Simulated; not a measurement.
Input file:

```yaml
crystal:
  lattice:
    - [4.4607797072, 0.0, 0.0]
    - [-2.2303898536, 3.8631485471, 0.0]
    - [0.0, 0.0, 5.1198128003]
  atoms:
    - { symbol: Sr, position: [0.33333333, 0.66666667, 0.0087455814] }
    - { symbol: Al, position: [0.0, 0.0, 0.5354387653] }
    - { symbol: Ge, position: [0.66666667, 0.33333333, 0.5405531469] }
    - { symbol: H, position: [0.0, 0.0, 0.0444605064] }
basis:
  ecutwfc: 420
kpoints:
  mp_grid: { grid: [9, 9, 8] }
hamiltonian:
  xc: pbe
scf:
  occupations: { method: gaussian, width: 0.05 }
output:
  forces: true
  stress: true
  eigenvalues: true
```

It can be run as
```bash
dft run input.yaml --threads 1 --pin off --backend cpu --events-out ev --progress --plain --runs-dir out  # memory cap (--max-ram) not shown
```

Level of theory: DFT PBE, scalar-relativistic, plane waves, PAW.

Part of what the program printed, abridged (final results; tables in files aren't shown):

```
SCF 1 converged in 7 iterations: F = -8394.071922 eV  dr2 = 4.43e-9
SCF converged after 7 iterations
Free energy (F): -8394.071922 eV
Harris-Foulkes:  -8394.071922 eV  (|F-HF|=1.93e-10)
Internal energy: -8394.071896 eV  (E = F + TS)
E sigma→0 (E₀):  -8394.071909 eV
Entropy (-TS):   -0.000026 eV (-0.007 meV/atom)
Fermi energy:    6.599316 eV
--- Per-component energies (eV) ---
  E_band       = -271.255705
  E_kinetic    = 387.373347
  E_local      = -3427.213065  (includes V_loc(G=0)·N_el)
  E_nonlocal   = 630.799218
  E_hartree    = 1379.973815
  E_xc         = -295.370016
  E_vxc        = -264.326443  (∫ρ·V_xc dr)
  E_paw        = -5182.103282  (= ΣΔE_a)
  E_vpaw       = -357.837193  (= ΣTr[D̂ρ^β])
  E_aug_tail   = -0.000856  (compensation charges beyond the density's cutoff)
  E_ewald      = -1887.531058
  E_smearing   = -0.000026  (= −TS)
--- Forces (eV/Å), atoms counted from 1 ---
  atom   1  Sr     0.00000000     0.00000000     0.39912789
  atom   2  Al     0.00000000     0.00000000    -0.31085176
  atom   3  Ge     0.00000000     0.00000000    -0.09733704
  atom   4  H      0.00000000     0.00000000     0.00904478
--- Stress (GPa, compression-positive) ---
       -6.243020       0.000000       0.000000
        0.000000      -6.243020       0.000000
        0.000000       0.000000      -4.102007
  P = ⅓ Tr σ = -5.5293 GPa (-55.293 kbar)
--- Band table (eV; the first three rows and the last of 81) ---
  k-point 0: bands = ["-28.9426", "-17.4033", "-17.4033", "-17.3569", "-17.3569", "-17.3543", "-11.0315", "-10.8687", "-10.8687", "-3.0734", "2.9416", "4.9040", "5.5627", "5.5627", "6.8475", "9.1613", "9.1613", "10.5254"]
  k-point 1: bands = ["-28.9425", "-17.4033", "-17.4033", "-17.3569", "-17.3569", "-17.3543", "-11.0366", "-10.8684", "-10.8684", "-3.0247", "2.6510", "5.1541", "5.5965", "5.5965", "6.9495", "8.9432", "8.9432", "10.3924"]
  k-point 2: bands = ["-28.9424", "-17.4033", "-17.4033", "-17.3570", "-17.3570", "-17.3542", "-11.0488", "-10.8678", "-10.8678", "-2.9003", "2.1064", "5.6307", "5.6831", "5.6831", "7.1216", "8.5971", "8.5971", "9.8709"]
  k-point 80: bands = ["-28.9356", "-17.4026", "-17.4020", "-17.3577", "-17.3574", "-17.3523", "-11.0310", "-10.9630", "-10.9428", "-1.4803", "1.0676", "2.8721", "3.4311", "5.4305", "8.6430", "9.9968", "10.6483", "10.9513"]
```

The calculation finished and met its thresholds.

Time and hardware: the PBE single point behind this (4 atoms in its input) took 16 s of wall time on one thread (processor not recorded). The program was a development build.
